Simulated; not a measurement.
Crystal: LiMnAs.

```
As Mn Li
1.0
     4.26300    0.00000    0.00000
     0.00000    4.26300    0.00000
     0.00000    0.00000    6.17900
As Mn Li
2 2 2
Direct
  0.50000 0.00000 0.24200
  0.00000 0.50000 0.75800
  0.50000 0.50000 0.00000
  0.00000 0.00000 0.00000
  0.50000 0.50000 0.50000
  0.00000 0.00000 0.50000
```

| Quantity | Value |
| --- | --- |
| Program | unnamed code |
| Task | relaxation of cell and atoms |
| Functional | PBE |
| Potentials or basis | built-in PAW |
| Cutoff | 420 eV (not typed: the program's choice for these potentials) |
| k mesh | 5 × 5 × 4 |
| Occupations | fermi-dirac, width 0.05 eV |
| Spin | collinear spin, antiferromagnetic start |
| Starting moments | [0.0, 0.0, 4.0, -4.0, 0.0, 0.0] μB |
| Hubbard terms | Mn d U = 5 eV |

At the start: volume 18.72 Å³/atom.

Problem. Where does the relaxation end?

Solution. It ends after 6 steps and the volume is 19.88 Å³/atom (+6.2 %); space group P4/nmm (No. 129, to 0.05 Å); moment 0.00 μB per cell.

Step by step:
```tsv
step	energy change (eV)	largest force (eV/Å)	volume (Å³)
1	0.0000	0.6368	112.29
2	-0.1113	0.0048	119.08
3	-0.1122	0.0098	119.36
4	-0.1123	0.0001	119.29
5	-0.1137	0.0000	119.29
6	-0.1137	0.0000	119.29
```

Final structure:
```xyz
6
Lattice="4.3787 0.0000 0.0000 0.0000 4.3787 0.0000 0.0000 0.0000 6.2216" Properties=species:S:1:pos:R:3 pbc="T T T"
As    2.1894    0.0000    1.5506
As    0.0000    2.1894    4.6709
Mn    2.1894    2.1894    0.0000
Mn    0.0000    0.0000    0.0000
Li    2.1894    2.1894    3.1108
Li    0.0000    0.0000    3.1108
```

Caveat: the magnetic or orbital state may not be the lowest; the plane-wave basis is chosen anew once the cell has moved, so the energies of steps on either side of that aren't comparable; the U is typed as a test and isn't derived for this compound.

Run time: the PBE+U cell relaxation behind this (6 atoms in its input) took 65 s on 2 threads of Arm Neoverse V2, with a peak memory of 0.54 GiB. Launch command: `dft run input.yaml --threads 2 --pin off --max-ram 5632MiB --backend cpu --events-out ev --progress --plain --runs-dir out`. The host was shared, and the program was a development build.
